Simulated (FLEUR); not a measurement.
# TePb (Fm-3m) in FLEUR: a series of runs, part 2 of 2

FLEUR MaX-R8.1 (later development tree). Earlier steps stand in the parts before.

### 6 Equation of state, revPBE, 35.08 Å³/atom (volume scaled by 1.04)

Changes to inp.xml since step 5:

```diff
@@ -24,3 +24,3 @@
       <xi:include xmlns:xi="http://www.w3.org/2001/XInclude" href="sym.xml"> </xi:include>
-      <bulkLattice scale="1.0000000000">
+      <bulkLattice scale="1.0131594038">
          <bravaisMatrix>
```

Potentials or basis: all-electron, FLAPW.

On the command line:

```
> inpgen -f crystal.txt -profile fastHighL
> # inp.xml edited to the form shown
> fleur_MPI
```

Run time: 32 s. Hardware: 1 thread of Arm Neoverse V2, shared host; peak memory 0.09 GiB.

Results (log left out):

| Quantity | Value |
| --- | --- |
| Free energy | -754456.9492 eV |
| Valence electrons inside the program's atomic spheres | Pb 17.90; Te 20.13 (radii Pb 2.66, Te 2.66 bohr) |

Caveat: this odd mesh misses L, where the gap lies, so gap, dielectric constants and Born charges aren't listed.

### 7 Equation of state, revPBE, 35.75 Å³/atom (volume scaled by 1.06)

Changes to inp.xml since step 6:

```diff
@@ -24,3 +24,3 @@
       <xi:include xmlns:xi="http://www.w3.org/2001/XInclude" href="sym.xml"> </xi:include>
-      <bulkLattice scale="1.0131594038">
+      <bulkLattice scale="1.0196128224">
          <bravaisMatrix>
```

On the command line:

```
> inpgen -f crystal.txt -profile fastHighL
> # inp.xml edited to the form shown
> fleur_MPI
```

It took 33 s on 1 thread of Arm Neoverse V2, shared host; peak memory 0.09 GiB.

The run converged. Its results:

```yaml
Free_energy: -754456.9585 eV
Valence_electrons_inside_the_program's_atomic_spheres: Pb 17.89; Te 20.12 (radii Pb 2.66, Te 2.66 bohr)
```

Caveat: this odd mesh misses L, where the gap lies, so gap, dielectric constants and Born charges aren't listed.

### 8 Equation of state, revPBE

Potentials or basis: all-electron, FLAPW.

No new run: the results of the series are fitted here.

What came out:

| Property | Result |
| --- | --- |
| Equilibrium volume | 36.49 Å³/atom (rough: see the caveat) |
| Bulk modulus | 34 GPa (rough) |

Energy against volume, from the lowest point:
```csv
volume (Å³/atom),energy (meV/atom)
31.706,85.79
32.380,60.27
33.730,24.11
35.079,4.63
35.753,0.00
```

Caveat: this odd mesh misses L, where the gap lies, so gap, dielectric constants and Born charges aren't listed; the minimum lies near or beyond the end of the volumes run. Spin-orbit coupling is left out, which matters for the levels of Pb, Te.

### 9 Against experiment

Step 2. A measured gap of TePb is 0.19 eV (direct; 4.2 K; a printed reference work, monograph); the calculated 0.78 eV misses it by +0.59 eV. Spin-orbit coupling on Pb, Te is left out. The value is that of revPBE, without temperature or zero-point motion.
